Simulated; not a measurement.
# Point defect: Ni on a Ga site in GaP

The calculation used DFT PBE, scalar-relativistic, plane waves, PAW. (420 eV cutoff, 2×3×3 k-mesh, shifted by half a step, Gaussian smearing of 0.01 eV, collinear spin)

Host crystal, relaxed:

```cif
data_structure
_symmetry_space_group_name_H-M 'P 1'
_symmetry_Int_Tables_number 1
_cell_length_a 3.8811
_cell_length_b 3.8811
_cell_length_c 6.3938
_cell_angle_alpha 90.000
_cell_angle_beta 90.000
_cell_angle_gamma 120.000
_cell_volume 83.41
loop_
_atom_site_label
_atom_site_type_symbol
_atom_site_fract_x
_atom_site_fract_y
_atom_site_fract_z
_atom_site_occupancy
Ga1 Ga 0.66667 0.33333 0.49995 1
Ga2 Ga 0.33333 0.66667 0.99995 1
P1 P 0.66667 0.33333 0.87405 1
P2 P 0.33333 0.66667 0.37405 1
```

Supercell of 12 atoms, rows in host cell vectors: 0 0 -1; 1 -1 0; -2 -1 0. Atoms relax at the host's cell, keeping the symmetry that the supercell leaves at the site. The cell is small, so energies carry finite-size errors of tenths of an eV. The host's Kohn–Sham gap is 1.29 eV.

Defect: Ni on a Ga site, charge +1.

Command:

```bash
dft run input.yaml --threads 4 --pin off --max-ram 8192MiB --backend cpu --events-out ev --progress --plain --runs-dir out
```

The input:

```yaml
crystal:
  lattice:
    - [0.0, 0.0, -6.3938253833]
    - [5.8216461941, -3.3611289973, 0.0]
    - [-5.8216461941, -3.3611289973, 0.0]
  atoms:
    - { symbol: Ni, position: [0.5006712246, 0.3333333333, 0.3333333333], spin: 2.0 }
    - { symbol: Ga, position: [0.4994033472, 0.6666666667, 1.0] }
    - { symbol: Ga, position: [0.4994033472, 0.0, 0.6666666667] }
    - { symbol: Ga, position: [-0.0018570838, 1.006152983, 0.3333333333] }
    - { symbol: Ga, position: [-0.0018570838, 0.3333333333, 1.006152983] }
    - { symbol: Ga, position: [-0.0018570838, 0.6605136837, 0.6605136837] }
    - { symbol: P, position: [0.1484922626, 0.3333333333, 0.3333333333] }
    - { symbol: P, position: [0.1240220792, 0.6666666667, 1.0] }
    - { symbol: P, position: [0.1240220792, 0.0, 0.6666666667] }
    - { symbol: P, position: [0.6218523038, 1.0217763121, 0.3333333333] }
    - { symbol: P, position: [0.6218523038, 0.3333333333, 1.0217763121] }
    - { symbol: P, position: [0.6218523038, 0.6448903546, 0.6448903546] }
  host:
    lattice:
      - [3.8810974627, 0.0, 0.0]
      - [-1.9405487314, 3.3611289973, 0.0]
      - [0.0, 0.0, 6.3938253833]
    atoms:
      - { symbol: Ga, position: [0.6666666667, 0.3333333333, 0.4999503395] }
      - { symbol: Ga, position: [0.3333333333, 0.6666666667, -4.96605e-05] }
      - { symbol: P, position: [0.6666666667, 0.3333333333, 0.8740496605] }
      - { symbol: P, position: [0.3333333333, 0.6666666667, 0.3740496605] }
total_charge: 1
basis:
  ecutwfc: 420
  xc_grid: 2
kpoints:
  mp_grid: { grid: [2, 3, 3], shift: [0.5, 0.0, 0.0] }
hamiltonian:
  xc: pbe
scf:
  occupations: { method: gaussian, width: 0.01 }
output:
  forces: true
  stress: false
  eigenvalues: true
  populations: true
  charged_corrections:
    defect_position: [0.50004966, 0.33333333, 0.33333333]
    epsilon: [[12.1747, 0.0, 0.0], [0.0, 12.1747, 0.0], [0.0, 0.0, 12.9626]]
  write_density: true
  write_potential: true
  elf: true
  volumetric_format: npy
magnetization:
  spin_polarized: true
relax:
  adjacent_minimum: "off"
  f_tol: 0.025
  max_steps: 45
```

From the output:

```
Warning: RAYON_NUM_THREADS=4 ignored (pool sized by the plan → 4); use --threads N
Crystal: 12 atoms, lattice volume = 250.220 Å³
Basis set: ecut = 420 eV, 4929 PW (Γ), exchange–correlation on 90×90×90 points (8 copies of the dense FFT grid, shifted against one another)
Bands: 69, of which v1, the nominal top of the filled ones, is band 56 counted from 1 (55 counted from 0)
Symmetry: 6 space group operations
Space group: P31m (ITA 157), of the structure as read, at distance tolerance 6.3e-5 Å
k-points: 4 of 18 (time reversal used)
relax step   1: F+E_penalty+E_count = -29298.76860814 eV  Δ(F+E_penalty+E_count) = +0.000e0 eV  max|allowed force component| = 2.772e-1 eV/Å  Δτ_max = 0.0000 Å
relax step   2: F+E_penalty+E_count = -29298.78701460 eV  Δ(F+E_penalty+E_count) = -1.841e-2 eV  max|allowed force component| = 1.220e-1 eV/Å  Δτ_max = 0.0232 Å
relax step   3: F+E_penalty+E_count = -29298.79052666 eV  Δ(F+E_penalty+E_count) = -3.512e-3 eV  max|allowed force component| = 1.518e-2 eV/Å  Δτ_max = 0.0111 Å
relax step   4: F+E_penalty+E_count = -29298.79052685 eV  Δ(F+E_penalty+E_count) = -1.957e-7 eV  max|allowed force component| = 1.517e-2 eV/Å  Δτ_max = 0.0000 Å
SCF converged after 3 iterations
Free energy (F): -29298.790527 eV
E sigma→0 (E₀):  -29298.789670 eV
Fermi energy:    6.539163 eV
```

The relaxation gained 0.02 eV in 4 steps. The run took 24 s on 4 threads of Arm Neoverse V2, on a shared host, peak memory 0.73 GiB.